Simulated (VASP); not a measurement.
BaO2:

```
Ba O
1.0
    -1.90080    1.90080    3.38930
     1.90080   -1.90080    3.38930
     1.90080    1.90080   -3.38930
Ba O
1 2
Direct
  0.00000 0.00000 0.00000
  0.60930 0.60930 0.00000
  0.39070 0.39070 0.00000
```

| Property | Result |
| --- | --- |
| Program | VASP 6.6.1 |
| Task | relaxation of cell and atoms |
| Functional | BLYP |
| Dispersion | D3(BJ) |
| Potentials or basis | VASP PAW PBE potentials, release 64 (Ba_sv, O) |
| Cutoff | 600 eV |
| k mesh | 10 × 10 × 10 |
| Occupations | fermi-dirac, width 0.05 eV |
| Spin | no spin polarisation |

At the start: pressure 5.1 GPa; volume 16.33 Å³/atom.

Task: How do energy, volume and symmetry change on relaxing?

Result: Over 16 steps the energy falls by 15.6 meV/atom and the volume is 17.22 Å³/atom (+5.4 %); space group I4/mmm (No. 139, to 0.05 Å).

The path:
```
step  energy change (eV)  largest force (eV/Å)  pressure (GPa)  volume (Å³)
   1              0.0000                0.7927            5.12        48.98
   2              0.0286                1.4777           -3.06        52.77
   3             -0.0379                0.3593            1.23        50.52
   4             -0.0464                0.0346           -0.27        51.80
   5             -0.0465                0.0639           -0.15        51.69
   6             -0.0466                0.0424            0.16        51.56
   7             -0.0467                0.0097            0.06        51.60
   8             -0.0468                0.0064            0.06        51.60
   9             -0.0468                0.0128            0.05        51.60
  10             -0.0468                0.0143            0.05        51.60
  11             -0.0468                0.0135            0.05        51.60
  12             -0.0468                0.0127            0.05        51.60
  13             -0.0468                0.0099            0.02        51.63
  14             -0.0468                0.0034            0.02        51.62
  15             -0.0468                0.0016            0.03        51.62
  16             -0.0468                0.0037           -0.01        51.65
```

Final structure:
```cif
data_structure
_symmetry_space_group_name_H-M 'P 1'
_symmetry_Int_Tables_number 1
_cell_length_a 4.4127
_cell_length_b 4.4127
_cell_length_c 4.4127
_cell_angle_alpha 128.138
_cell_angle_beta 128.138
_cell_angle_gamma 76.402
_cell_volume 51.65
loop_
_atom_site_label
_atom_site_type_symbol
_atom_site_fract_x
_atom_site_fract_y
_atom_site_fract_z
_atom_site_occupancy
Ba1 Ba 0.00000 0.00000 0.00000 1
O1 O 0.60991 0.60991 0.00000 1
O2 O 0.39009 0.39009 0.00000 1
```

Caveat: the PAW data sets were made with another functional, which shifts forces and pressure a little.

Cost: the BLYP+D3(BJ) cell relaxation behind this (3 atoms in its input) took 10 min of wall time on one MPI rank of Intel Xeon Platinum 8488C (Sapphire Rapids). Launch command: `mpirun -np 1 vasp_std > vasp.out`. The host was shared with other jobs.
